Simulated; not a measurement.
# Relaxing YAlSi

Method: DFT PBEsol, scalar-relativistic, plane waves, PAW. (420 eV cutoff, 10×10×6 k-mesh, Gaussian smearing of 0.10 eV, no spin polarisation)

What was changed: relaxed at 1 GPa.

Command:

```bash
dft run input.yaml --threads 1 --pin off --max-ram 2560MiB --backend cpu --events-out ev --progress --plain --runs-dir out
```

Input:

```yaml
crystal:
  lattice:
    - [1.9816493032, -5.0820856384, 0.0]
    - [1.9816493032, 5.0820856384, 0.0]
    - [0.0, 0.0, 5.6517065249]
  atoms:
    - { symbol: "Y", position: [0.6953281624, 0.3046718376, 0.75] }
    - { symbol: "Y", position: [0.3046718376, 0.6953281624, 0.25] }
    - { symbol: Al, position: [0.0, 0.0, 0.5] }
    - { symbol: Al, position: [0.0, 0.0, 0.0] }
    - { symbol: Si, position: [0.4010078919, 0.5989921081, 0.75] }
    - { symbol: Si, position: [0.5989921081, 0.4010078919, 0.25] }
basis:
  ecutwfc: 420
kpoints:
  mp_grid: { grid: [10, 10, 6] }
hamiltonian:
  xc: pbesol
scf:
  occupations: { method: gaussian, width: 0.1 }
output:
  forces: true
  stress: true
  eigenvalues: true
relax:
  adjacent_minimum: "off"
  f_tol: 0.008
  max_steps: 50
  cell: { stress_tol: 0.08, p_target: 1.0 }
```

F is the free energy. Steps run on the plane waves of an earlier cell, but the last one, and at times one on the way, on a freshly chosen basis, so a repeated geometry can differ a little in energy. The relaxation lowers the enthalpy F + PV at the target pressure, so F itself can rise.

Steps:

```json
{"step": "1", "F − F(1) (eV)": "0.0000", "largest force component (eV/Å)": "0.013", "V (Å³/atom)": "18.973", "P (GPa)": "0.95"}
{"step": "2", "F − F(1) (eV)": "0.0006", "largest force component (eV/Å)": "0.012", "V (Å³/atom)": "18.955", "P (GPa)": "1.03"}
{"step": "3", "F − F(1) (eV)": "0.0004", "largest force component (eV/Å)": "0.001", "V (Å³/atom)": "18.960", "P (GPa)": "1.00"}
{"step": "4", "F − F(1) (eV)": "0.0004", "largest force component (eV/Å)": "0.001", "V (Å³/atom)": "18.960", "P (GPa)": "1.00"}
```

Relaxed structure:

```xyz
6
Lattice="1.9820 -5.0790 0.0000 1.9820 5.0790 0.0000 0.0000 0.0000 5.6504" Properties=species:S:1:pos:R:3 pbc="T T T"
Y     1.9820   -1.9872    4.2378
Y     1.9820    1.9872    1.4126
Al    0.0000    0.0000    2.8252
Al    0.0000    0.0000    0.0000
Si    1.9820    1.0037    4.2378
Si    1.9820   -1.0037    1.4126
```

Symmetry: Cmcm, No. 63, orthorhombic system. Conventional cell: a = 3.964 Å, b = 10.158 Å, c = 5.650 Å, α = 90.00°, β = 90.00°, γ = 90.00°. Around Y (site symmetry m2m) lie 5 Si at 2.88 to 2.99 Å and 4 Al at 3.14 Å. Al (site symmetry 2/m) has 4 Si at 2.63 Å and 2 Al at 2.83 Å as nearest neighbours. Si (site symmetry m2m) has 4 Al at 2.63 Å and 5 Y at 2.88 to 2.99 Å as nearest neighbours.

The run converged. Time: 68 s on 1 thread of Arm Neoverse V2 (shared host), peak memory 0.58 GiB.